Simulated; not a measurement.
The calculation used an electronic-structure code, DFT PBE, scalar-relativistic, plane waves, PAW.

Cutoff 420 eV; k points 9×9×4 on the computed 6-atom cell (Γ-centred); Gaussian smearing, width 0.02 eV; no spin polarisation.

Structure with the computed forces (eV/Å) in the last three columns:

```xyz
6
Lattice="3.7737 0.0000 0.0000 -1.8868 3.2681 0.0000 0.0000 0.0000 13.0375" Properties=species:S:1:pos:R:3:forces:R:3 pbc="T T T" pressure_GPa=2.48
Sn    0.0000    2.1787    8.5215    0.0000    0.0000   -5.6820
Sn    1.8868    1.0894    2.0028    0.0000    0.0000   -5.6820
S     1.8868    1.0894    9.5242    0.0000    0.0000    3.2310
S     0.0000    2.1787    3.0055    0.0000    0.0000    3.2310
S     0.0000    0.0000   -0.1192    0.0000    0.0000    2.4510
S     0.0000    0.0000    6.3995    0.0000    0.0000    2.4510
```

Stress tensor (GPa, compression positive):

```
 6.00  0.00  0.00
 0.00  6.00  0.00
 0.00  0.00 -4.57
```

The cell holds layers, and where no dispersion correction was added their binding is poorly described. The smearing is narrow for a metal on this mesh.

This form isn't the usual stable structure of the compound.

The PBE single point behind this (6 atoms in its input) took 37 s of wall time on one thread (processor not recorded). The program was a development build.
